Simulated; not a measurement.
Run times of several calculations on KCdF3

Cell: 20 atoms, space group Pnma, a = 6.103 Å, b = 8.660 Å, c = 6.103 Å, α = 90.00°, β = 90.00°, γ = 90.00°.

All runs are DFT with the program on 1 thread of Arm Neoverse V1 (aarch64; 8 cores open to the job, memory cap 3.0 GiB, no GPU), a shared host.

Task: Rank the runs by wall time, shortest first.
A. single point at relaxed positions, r2SCAN, 500 eV, 4×3×4 k-points, smearing 0.02 eV
B. relaxation of the ions, PBE, 420 eV, 4×3×4 k-points, smearing 0.02 eV
C. single point, PBE, 420 eV, 4×3×4 k-points, smearing 0.02 eV

Result: C (67 s, 0.86 GiB), A (2.4 min, 1.4 GiB), B (3.5 min, 0.93 GiB).
